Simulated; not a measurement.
La2O3: energy less free atoms and pressure against volume scale

Periodic Kohn-Sham DFT of a crystal at fixed atoms, scaled to volume_scale times the given cell; pressure positive in compression, energy less spherical unpolarised free atoms, largest_vzz the field gradient of largest size among the nuclei. The results are calculated, by an electronic-structure code.

The cell before it is scaled or strained (space group P321, No. 150):
```
La2O3
1.0
      3.9300     0.0000     0.0000
     -1.9650     3.4035     0.0000
      0.0000     0.0000     6.1200
La O
2 3
Direct
  0.33333 0.66667 0.25000
  0.66667 0.33333 0.75000
  0.25000 0.25000 0.00000
  0.75000 0.00000 0.00000
  0.00000 0.75000 0.00000
```

Settings of every row: method all-electron LAPW; functional PBE; relativity scalar; k mesh 6x6x4; filling fermi-dirac; smearing width 0.02 eV; basis error target 1 meV/atom; nucleus gaussian.

Atom start moment: 0 on all atoms.

Limits: all rows lie far from zero pressure; no spin-orbit coupling on heavy atoms.

```csv
row,volume scale,V (Å³/atom),energy less free atoms (eV/atom),pressure (GPa)
1,0.94,15.39,-5.0674,55.327
2,0.96,15.717,-5.1753,50.35
3,0.98,16.044,-5.2734,45.743
4,0.99,16.208,-5.319,43.572
5,1,16.372,-5.3625,41.484
6,1.01,16.536,-5.4038,39.476
7,1.02,16.699,?,?
8,1.04,17.027,-5.5161,33.902
9,1.06,17.354,-5.5819,30.536
```

Question: what energy less free atoms and pressure should row 7 give?

Worked fit of energy less free atoms. Take u = (V_r/V)^(2/3) − 1 with V_r = 16.29 Å³ an atom, which is twice the finite (Eulerian) strain; such expansions in the strain, on which the Birch-Murnaghan equation of state is built, carry the rest volume and the bulk modulus. The shown rows have u = 0.03862, 0.02416, 0.0102, 0.00337, -0.00334, -0.00994, -0.02907, -0.0413. Least squares give energy less free atoms = −5.34102 + 6.4792 × u + 15.677 × u² eV/atom; a straight line predicts inner rows, each left out in turn, worse (root mean square 0.0082 against 6.9e-05 eV/atom). The rows lie off it by 0.0000, 0.0000, -0.0001, 0.0000, 0.0000, 0.0001, 0.0000, 0.0000. The withheld row has u = -0.0164, so the fit gives −5.34102 + 6.4792 × (-0.0164) + 15.677 × (-0.0164)² = -5.4431 eV/atom.

The calculation gave -5.4431 eV/atom. The fit meets it to the printed digit.

Worked fit of pressure. Take u = (V_r/V)^(2/3) − 1 with V_r = 16.29 Å³ an atom, which is twice the finite (Eulerian) strain; such expansions in the strain, on which the Birch-Murnaghan equation of state is built, carry the rest volume and the bulk modulus. The shown rows have u = 0.03862, 0.02416, 0.0102, 0.00337, -0.00334, -0.00994, -0.02907, -0.0413. Least squares give pressure = 42.5174 + 311.555 × u + 520.55 × u² GPa; a straight line predicts inner rows, each left out in turn, worse (root mean square 0.27 against 0.0043 GPa). The rows lie off it by 0.001, 0.002, -0.006, -0.001, 0.001, 0.004, 0.002, -0.002 (root mean square 0.0029 GPa). The withheld row has u = -0.0164, so the fit gives 42.5174 + 311.555 × (-0.0164) + 520.55 × (-0.0164)² = 37.548 GPa.

The calculation gave 37.545 GPa. The fit lies 0.003 GPa (0.012 % of the column's range) above it; its largest miss of a shown row is 0.006 GPa.

Time and hardware: 9 timed runs behind this (inputs of 5 atoms) needed 47 to 86 s of wall time each (median 65 s), on 2 threads of various Arm Neoverse and Intel Xeon processors. Launch command: `dft run input.yaml --threads 2 --pin off --max-ram 6144MiB --backend cpu --events-out ev --progress --plain --runs-dir out`. The hosts were shared with other jobs. The program was a development build.
